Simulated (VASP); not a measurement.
Set up this calculation in VASP 6.6.1, as the native input.

| Item | Value |
| --- | --- |
| Task | band structure |
| Functional | r2SCAN |
| Potentials or basis | VASP PAW PBE potentials, release 64 (Hf_pv, S) |
| Cutoff | 520 eV |
| k mesh | 6 × 6 × 4 |
| Occupations | gaussian, width 0.02 eV |
| Spin | spin-orbit coupling, no magnetisation |
| Ladder | gaps |
| Further INCAR settings | ALGO = Normal; EDIFF = 1e-06; NBANDS = 35 |

The structure of HfS2 lies in POSCAR:

```
HfS2
1.0
    3.6396641800      0.0000000000      0.0000000000
   -1.8198320900      3.1520416411      0.0000000000
    0.0000000000      0.0000000000      6.0555624700
Hf S
1 2
Direct
    0.0000000000      0.0000000000      0.0000000000
    0.3333333333      0.6666666667      0.2360479500
    0.6666666667      0.3333333333      0.7639520500
```

The cell is a database's computed one.

The input as run:

INCAR

```
  PREC = Accurate
  ENCUT = 520
  EDIFF = 1E-6
  ISMEAR = 0
  SIGMA = 0.02
  LREAL = F
  LASPH = T
  NELM = 80
  ALGO = Normal
  ISIF = 2
  LWAVE = F
  LCHARG = F
  MAGMOM = 0 0 0 0 0 0 0 0 0
  LORBIT = 11
  LSORBIT = T
  GGA_COMPAT = F
  LMAXMIX = 4
  METAGGA = R2SCAN
  LMIXTAU = T
  NBANDS = 35
  KPAR = 2
```

KPOINTS

```
Automatic mesh
0
Gamma
  6 6 4
```

KPOINTS_OPT

```
path GMKGALHA,LM,KH
15
line-mode
reciprocal
 0.0000000000  0.0000000000  0.0000000000  G
 0.5000000000  0.0000000000  0.0000000000  M

 0.5000000000  0.0000000000  0.0000000000  M
 0.3333333333  0.3333333333  0.0000000000  K

 0.3333333333  0.3333333333  0.0000000000  K
 0.0000000000  0.0000000000  0.0000000000  G

 0.0000000000  0.0000000000  0.0000000000  G
 0.0000000000  0.0000000000  0.5000000000  A

 0.0000000000  0.0000000000  0.5000000000  A
 0.5000000000  0.0000000000  0.5000000000  L

 0.5000000000  0.0000000000  0.5000000000  L
 0.3333333333  0.3333333333  0.5000000000  H

 0.3333333333  0.3333333333  0.5000000000  H
 0.0000000000  0.0000000000  0.5000000000  A

 0.5000000000  0.0000000000  0.5000000000  L
 0.5000000000  0.0000000000  0.0000000000  M

 0.3333333333  0.3333333333  0.0000000000  K
 0.3333333333  0.3333333333  0.5000000000  H
```

Potentials or basis: VASP PAW PBE potentials, release 64 (Hf_pv, S).

Launch:

```console
$ cat potpaw_PBE.64/Hf_pv/POTCAR potpaw_PBE.64/S/POTCAR > POTCAR
$ mpirun -np 2 vasp_ncl > vasp.out
```

It gave:

```yaml
Pressure: 0.0 GPa
Largest_force: 0.018 eV/Å
Valence_electrons_inside_the_program's_atomic_spheres: Hf 8.30; S 3.79
```

Caveat: the PAW data sets were made with another functional, which shifts forces and pressure a little.

Wall time 13 min on 2 MPI ranks on AMD EPYC 9R45 96-Core Processor (Zen 5) (shared host), peak memory 0.45 GiB a rank.
